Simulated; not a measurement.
NbO: how the free axis answers a strain

NbO, Pm-3m, a = 4.217 Å. The structure is a Materials Project entry; whether it is the stable form wasn't checked. The program: r2SCAN, PAW, 500 eV, Γ-centred 8×8×8 mesh on 6 atoms, Gaussian smearing 0.10 eV; no spin polarisation. Series: uniaxial strain along a, with b, c and atoms relaxed; x is the strain in per cent. y is the change of c in per cent of 4.217 Å.

| x (%) | y (%) |
| --- | --- |
| -3.0 | ? |
| -2.0 | 0.34 |
| -1.0 | 0.17 |
| 0.0 | 0.00 |
| 1.0 | -0.16 |
| 2.0 | -0.32 |
| 3.0 | -0.48 |

**Question.** Fit y = c1 x + c2 x² to the other rows, say what c1 measures, and predict the missing y.

**Answer.** Least squares on the rows shown. y = −0.1656 x + 0.002102 x². So −c1 = 0.166 is Poisson's ratio for this pair of axes. At x = -3.0 the fit asked for gives 0.52 %. The run gave 0.52 %, the same to the digits shown.

The cell has an odd number of electrons and ran without spin polarisation, so a magnetic or disproportionated state may lie lower.

Cost: 7 runs of about 4 core-minutes in all, on Intel Xeon 6975P-C (Granite Rapids) (shared hosts).